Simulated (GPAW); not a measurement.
# Nb (Im-3m) in GPAW: further runs, part 2 of 2

GPAW 26.7.0. The steps go on from the part before.

## 3. Equation of state, PBE+D3

The input, run.py:

```python
import spglib
from ase import Atoms
from ase.calculators.mixing import SumCalculator
from ase.eos import EquationOfState
from ase.io import Trajectory, read
from ase.units import GPa
from dftd3.ase import DFTD3
from gpaw import GPAW, PW

atoms = read('Nb.cif')
cell, positions, numbers = spglib.find_primitive(
    (atoms.cell[:], atoms.get_scaled_positions(), atoms.numbers), symprec=1e-4)
atoms = Atoms(numbers, cell=cell, scaled_positions=positions, pbc=True)

traj = Trajectory('eos.traj', 'w')
volumes, energies = [], []
for x in [0.94, 0.96, 0.98, 1.0, 1.02, 1.04, 1.06]:
    a = atoms.copy()
    a.set_cell(atoms.cell * x**(1 / 3), scale_atoms=True)
    calc = GPAW(mode=PW(600),
                xc='PBE',
                kpts={'size': (11, 11, 11), 'gamma': True},
                occupations={'name': 'fermi-dirac', 'width': 0.05},
                nbands=15,
                convergence={'density': 1e-05, 'energy': 1e-05},
                maxiter=150,
                txt=f'eos-{x:.2f}.txt')
    a.calc = SumCalculator([calc, DFTD3(method='pbe', damping='d3zero')])
    energies.append(a.get_potential_energy())
    volumes.append(a.get_volume())
    p = -a.get_stress()[:3].mean() / GPa
    calc.write(f'eos-{x:.2f}.gpw')
    traj.write(a)
    print(f'{x:.2f} {volumes[-1]:10.4f} A^3 {energies[-1]:14.6f} eV {p:9.3f} GPa', flush=True)

v0, e0, B = EquationOfState(volumes, energies, eos='birchmurnaghan').fit()
print(f'V0 = {v0:.4f} A^3, E0 = {e0:.6f} eV, B0 = {B / GPa:.2f} GPa')
```

The input, Nb.cif:

```cif
data_Nb
_cell_length_a 3.32790000
_cell_length_b 3.32790000
_cell_length_c 3.32790000
_cell_angle_alpha 90.00000000
_cell_angle_beta 90.00000000
_cell_angle_gamma 90.00000000
_space_group_name_H-M_alt 'Im-3m'
_space_group_name_Hall '-I 4 2 3'
_space_group_IT_number 229
loop_
_space_group_symop_operation_xyz
'x,y,z'
'-x,-y,-z'
'-y,x,z'
'y,-x,-z'
'-x,-y,z'
'x,y,-z'
'y,-x,z'
'-y,x,-z'
'x,-y,-z'
'-x,y,z'
'-y,-x,-z'
'y,x,z'
'-x,y,-z'
'x,-y,z'
'y,x,-z'
'-y,-x,z'
'z,x,y'
'-z,-x,-y'
'z,-y,x'
'-z,y,-x'
'z,-x,-y'
'-z,x,y'
'z,y,-x'
'-z,-y,x'
'-z,x,-y'
'z,-x,y'
'-z,-y,-x'
'z,y,x'
'-z,-x,y'
'z,x,-y'
'-z,y,x'
'z,-y,-x'
'y,z,x'
'-y,-z,-x'
'x,z,-y'
'-x,-z,y'
'-y,z,-x'
'y,-z,x'
'-x,z,y'
'x,-z,-y'
'-y,-z,x'
'y,z,-x'
'-x,-z,-y'
'x,z,y'
'y,-z,-x'
'-y,z,x'
'x,-z,y'
'-x,z,-y'
'x+1/2,y+1/2,z+1/2'
'-x+1/2,-y+1/2,-z+1/2'
'-y+1/2,x+1/2,z+1/2'
'y+1/2,-x+1/2,-z+1/2'
'-x+1/2,-y+1/2,z+1/2'
'x+1/2,y+1/2,-z+1/2'
'y+1/2,-x+1/2,z+1/2'
'-y+1/2,x+1/2,-z+1/2'
'x+1/2,-y+1/2,-z+1/2'
'-x+1/2,y+1/2,z+1/2'
'-y+1/2,-x+1/2,-z+1/2'
'y+1/2,x+1/2,z+1/2'
'-x+1/2,y+1/2,-z+1/2'
'x+1/2,-y+1/2,z+1/2'
'y+1/2,x+1/2,-z+1/2'
'-y+1/2,-x+1/2,z+1/2'
'z+1/2,x+1/2,y+1/2'
'-z+1/2,-x+1/2,-y+1/2'
'z+1/2,-y+1/2,x+1/2'
'-z+1/2,y+1/2,-x+1/2'
'z+1/2,-x+1/2,-y+1/2'
'-z+1/2,x+1/2,y+1/2'
'z+1/2,y+1/2,-x+1/2'
'-z+1/2,-y+1/2,x+1/2'
'-z+1/2,x+1/2,-y+1/2'
'z+1/2,-x+1/2,y+1/2'
'-z+1/2,-y+1/2,-x+1/2'
'z+1/2,y+1/2,x+1/2'
'-z+1/2,-x+1/2,y+1/2'
'z+1/2,x+1/2,-y+1/2'
'-z+1/2,y+1/2,x+1/2'
'z+1/2,-y+1/2,-x+1/2'
'y+1/2,z+1/2,x+1/2'
'-y+1/2,-z+1/2,-x+1/2'
'x+1/2,z+1/2,-y+1/2'
'-x+1/2,-z+1/2,y+1/2'
'-y+1/2,z+1/2,-x+1/2'
'y+1/2,-z+1/2,x+1/2'
'-x+1/2,z+1/2,y+1/2'
'x+1/2,-z+1/2,-y+1/2'
'-y+1/2,-z+1/2,x+1/2'
'y+1/2,z+1/2,-x+1/2'
'-x+1/2,-z+1/2,-y+1/2'
'x+1/2,z+1/2,y+1/2'
'y+1/2,-z+1/2,-x+1/2'
'-y+1/2,z+1/2,x+1/2'
'x+1/2,-z+1/2,y+1/2'
'-x+1/2,z+1/2,-y+1/2'
loop_
_atom_site_label
_atom_site_type_symbol
_atom_site_symmetry_multiplicity
_atom_site_Wyckoff_symbol
_atom_site_fract_x
_atom_site_fract_y
_atom_site_fract_z
_atom_site_occupancy
Nb1 Nb 2 a 0.0000000000 0.0000000000 0.0000000000 1
```

Potentials or basis: GPAW PAW data sets (gpaw-data 1.2.1), pw.

Run with:

```sh
$ OMP_NUM_THREADS=1 python run.py
```

The program printed:

```text
__  _  _
 | _ |_)|_||  |
 |__||  | ||/\| - 26.7.0

Input parameters:
  mode=PW(ecut=600.0),
  convergence={'density': 1e-05, 'energy': 1e-05},
  kpts=MonkhorstPack(size=(11, 11, 11), gamma=True),
  maxiter=150,
  nbands=15,
  occupations=Occupations(name='fermi-dirac', width=0.05),
  xc=XC(name='PBE')

Diagonalizing LCAO Hamiltonian
Converting LCAO to pw mode

       Nb

Atoms  # Å, Bohr magnetons
|   | symbol |        x |        y |        z |    initial magnetic moments |
|---|--------|----------|----------|----------|-----------------------------|
| 0 |     Nb | 0.000000 | 0.000000 | 0.000000 | ( 0.0000,  0.0000,  0.0000) |

Unit cell  # Å
| periodic |         x |         y |         z |  lengths |     angles |
|----------|-----------|-----------|-----------|----------|------------|
|      yes | -1.641461 |  1.641461 |  1.641461 | 2.843095 | 109.471221 |
|      yes |  1.641461 | -1.641461 |  1.641461 | 2.843095 | 109.471221 |
|      yes |  1.641461 |  1.641461 | -1.641461 | 2.843095 | 109.471221 |

Number of symmetries: 48
Symmetry operations  # r_c * U_cc + t_c -> r_c
|    | kind |            matrix            |
|----|------|------------------------------|
|  0 |  σ   |  1, 1, 1,  0, 0,-1,  0,-1, 0 |
|  1 |  C4  |  1, 1, 1,  0, 0,-1, -1, 0, 0 |
|  2 |  C2  |  1, 1, 1,  0,-1, 0,  0, 0,-1 |
|  3 |  S6  |  1, 1, 1,  0,-1, 0, -1, 0, 0 |
|  4 |  S6  |  1, 1, 1, -1, 0, 0,  0, 0,-1 |
|  5 |  C4  |  1, 1, 1, -1, 0, 0,  0,-1, 0 |
|  6 |  E   |  1, 0, 0,  0, 1, 0,  0, 0, 1 |
|  7 |  σ   |  1, 0, 0,  0, 1, 0, -1,-1,-1 |
|  8 |  σ   |  1, 0, 0,  0, 0, 1,  0, 1, 0 |
[... 137 lines left out ...]

xc functional:
  name: PBE with 2 nearest neighbor stencil

convergence criteria:
- Maximum integral of absolute [dens]ity change: 1e-05 electrons / valence electron
- Maximum [total energy] change in last 3 cyles: 1e-05 eV / valence electron
- Maximum integral of absolute [eigenst]ate change: 4e-08 eV^2 / valence electron
maximum number of iterations: 150

SCF iterations
|iter     | |      energy | eigst |  dens |
|---------|-|-------------|-------|-------|
|iter:   1| |  -10.943804 | +0.00 |       |
|iter:   2| |  -10.840705 | -2.66 | -1.03 |
|iter:   3| |  -10.339657 | -1.56 | -1.06 |
|iter:   4| |  -10.339543 | -3.11 | -1.81 |
|iter:   5| |  -10.340329 | -4.22 | -2.16 |
|iter:   6| |  -10.340331 | -6.07 | -3.47 |
|iter:   7| |  -10.340333c| -7.12 | -3.93 |
|iter:   8| |  -10.340333c| -8.43c| -5.11c|

Converged in 8 steps
Energy contributions relative to reference atoms: (reference = -103906.147789)

Energy contributions:
  Kinetic:           0.618904
  Coulomb:          -4.810416
  Zero:             -0.039937
  External:          0.000000
  Xc:               -6.101175
  Entropy:          -0.015419
  Spinorbit:         0.000000
  ----------------------------
  Free energy:     -10.348043
  Extrapolated:    -10.340333

dipole moment: (-6.005813, -6.005813, -6.005813)  # |e|*Ang

Fermi level: 11.557
Eigenvalues  # (at kpt = [0.000, 0.000, 0.000])
| band index |      eig [eV] | occ [0-2] |
|------------|---------------|-----------|
|          0 |       -42.754 |     2.000 |
|          1 |       -18.065 |     2.000 |
|          2 |       -18.065 |     2.000 |
|          3 |       -18.065 |     2.000 |
|          4 |         5.670 |     2.000 |
|          5 |        11.958 |     0.001 |
|          6 |        11.958 |     0.001 |
|          7 |        11.958 |     0.001 |
|          8 |        14.910 |     0.000 |
|          9 |        14.910 |     0.000 |
|         10 |        26.084 |     0.000 |
|         11 |        26.084 |     0.000 |
|         12 |        26.084 |     0.000 |
|        ... |               |           |
|         14 |        36.790 |     0.000 |

No gap
No difference between direct/indirect transitions

Stress tensor  # eV/Ang^3
|         x |         y |         z |
|-----------|-----------|-----------|
| -0.027348 |  0.000000 | -0.000000 |
|  0.000000 | -0.027348 |  0.000000 |
| -0.000000 |  0.000000 | -0.027348 |

# Writing to eos-0.96.gpw (mode='')
```

What came out:

| Item | Value |
| --- | --- |
| Equilibrium volume | 17.45 Å³/atom |
| Bulk modulus | 182 GPa |
| Pressure derivative of the bulk modulus | 3.6 |

Energy against volume, from the lowest point:
```tsv
volume (Å³/atom)	energy (meV/atom)
17.322	0.00
17.691	1.42
18.060	11.13
18.428	28.33
18.797	52.41
19.165	82.71
19.534	118.57
```

## 4. Band structure, r2SCAN, spin-orbit coupling, no magnetisation

The input, run.py:

```python
import numpy as np
from ase.dft.bandgap import bandgap
from ase.io import read, write
from ase.units import GPa
from gpaw import GPAW, PW
from gpaw.spinorbit import soc_eigenstates

atoms = read('Nb.xyz')

calc = GPAW(mode=PW(600),
            xc='MGGA_X_R2SCAN+MGGA_C_R2SCAN',
            kpts={'size': (8, 8, 8), 'gamma': True},
            occupations={'name': 'fermi-dirac', 'width': 0.05},
            nbands=15,
            convergence={'density': 1e-05, 'energy': 1e-05},
            maxiter=150,
            txt='gpaw.txt')
atoms.calc = calc
energy = atoms.get_potential_energy()
forces = atoms.get_forces()
stress = atoms.get_stress()
calc.write('gs.gpw')
write('result.traj', atoms)
print(f'Energy: {energy:.6f} eV')
print('Forces (eV/A):')
print(forces.round(4))
print('Stress (GPa):', (stress / GPa).round(3))
print('Fermi level:', round(calc.get_fermi_level(), 4), 'eV')
print(f'Gap: {bandgap(calc)[0]:.4f} eV, direct: {bandgap(calc, direct=True)[0]:.4f} eV')

path = atoms.cell.bandpath('GHNGPH,PN', npoints=80, eps=1e-4)
bs_calc = calc.fixed_density(kpts=path, symmetry='off', nbands=23,
                             convergence={'bands': 'CBM+6.0', 'eigenstates': 1e-6}, txt='bands.txt')
bs = bs_calc.band_structure()
bs.write('bs.json')
print(f'Gap on the path: {bandgap(bs_calc)[0]:.4f} eV')

soc = soc_eigenstates(bs_calc, theta=0, phi=0, ignore_xc_potential=True)
np.savetxt('soc_bands.dat', soc.eigenvalues(), fmt='%.4f')
mesh = soc_eigenstates('gs.gpw', theta=0, phi=0, ignore_xc_potential=True)
np.savetxt('soc_mesh.dat', mesh.eigenvalues(), fmt='%.4f')
print('Fermi level with spin-orbit coupling:', round(mesh.fermi_level, 4), 'eV')
```

The input, Nb.xyz:

```xyz
1
Lattice="-1.6639500000 1.6639500000 1.6639500000 1.6639500000 -1.6639500000 1.6639500000 1.6639500000 1.6639500000 -1.6639500000" Properties=species:S:1:pos:R:3 pbc="T T T"
Nb     0.0000000000      0.0000000000      0.0000000000
```

Run with:

```sh
$ OMP_NUM_THREADS=1 python run.py
```

The run converged. Its results:

```yaml
Free_energy: -21.8073 eV
Pressure: -3.7 GPa
Band_gap_along_the_path: none (metal or under the smearing width)
```

Levels at the corners of the path, in eV from the Fermi level:
| point | band 9 | band 10 | band 11 | band 12 | band 13 | band 14 | band 15 | band 16 |
| --- | --- | --- | --- | --- | --- | --- | --- | --- |
| Γ | -6.09 | -6.09 | 0.52 | 0.52 | 0.52 | 0.52 | 0.63 | 0.63 |
| H | -3.63 | -3.63 | -3.63 | -3.63 | 5.74 | 5.74 | 5.74 | 5.74 |
| N | -3.68 | -3.68 | -1.53 | -1.53 | 2.25 | 2.25 | 3.58 | 3.58 |
| Γ | -6.09 | -6.09 | 0.52 | 0.52 | 0.52 | 0.52 | 0.63 | 0.63 |
| P | -1.16 | -1.16 | -1.01 | -1.01 | -1.01 | -1.01 | 4.43 | 4.43 |
| H | -3.63 | -3.63 | -3.63 | -3.63 | 5.74 | 5.74 | 5.74 | 5.74 |
| P | -1.16 | -1.16 | -1.01 | -1.01 | -1.01 | -1.01 | 4.43 | 4.43 |
| N | -3.68 | -3.68 | -1.53 | -1.53 | 2.25 | 2.25 | 3.58 | 3.58 |

Caveat: spin-orbit coupling was added after a scalar SCF, so levels and gaps hold it while energy, forces, pressure and moments don't; this program's spin-orbit splittings come out too wide for heavy elements; the PAW data sets were made with another functional, which shifts forces and pressure a little.

## 5. Summary

```tsv
task	level	potentials or basis	spin	k mesh	data set	band path	band points	spin axis theta (degrees)	spin axis phi (degrees)	V0 of scaled cells (Å³/atom)	B0 (GPa)
equation of state	PBE	JTH PAW 2.0, PBE, pw	off	11 × 11 × 11	Nb jth	-	-	-	-	18.20	172
equation of state	PBE+D3	GPAW PAW data sets (gpaw-data 1.2.1), pw	off	11 × 11 × 11	-	-	-	-	-	17.45	182
band structure	r2SCAN	GPAW PAW data sets (gpaw-data 1.2.1), pw	SOC, no magnetisation	8 × 8 × 8	-	GHNGPH,PN	80	0	0	-	-
```

Alike in all rows: cell as given; cutoff (eV) 600; smearing fermi-dirac 0.05 eV.

Caveats: the program truncates these outside data sets (some runs); spin-orbit coupling was added after a scalar SCF, so levels and gaps hold it while energy, forces, pressure and moments don't (some runs); this program's spin-orbit splittings come out too wide for heavy elements (some runs); the PAW data sets were made with another functional, which shifts forces and pressure a little (some runs).

Total energies depend on the potentials used, so only differences within one code and one set of settings carry meaning.

## 6. Against experiment

Step 2. Measured bulk modulus of Nb: 169 GPa (quoted in “Pressure effects on the electronic structure and superconductivity of (TaNb)0.67(HfZrTi)0.33 high entropy alloy”, 2019, arxiv:1910.08312). This calculation gives 172 GPa (+1.6 %). The fit is for a static lattice scaled at fixed shape and fixed fractional positions.

Step 3. Measured bulk modulus of Nb: 169 GPa (quoted in “Pressure effects on the electronic structure and superconductivity of (TaNb)0.67(HfZrTi)0.33 high entropy alloy”, 2019, arxiv:1910.08312). This calculation gives 182 GPa (+7.7 %). The fit is for a static lattice scaled at fixed shape and fixed fractional positions.
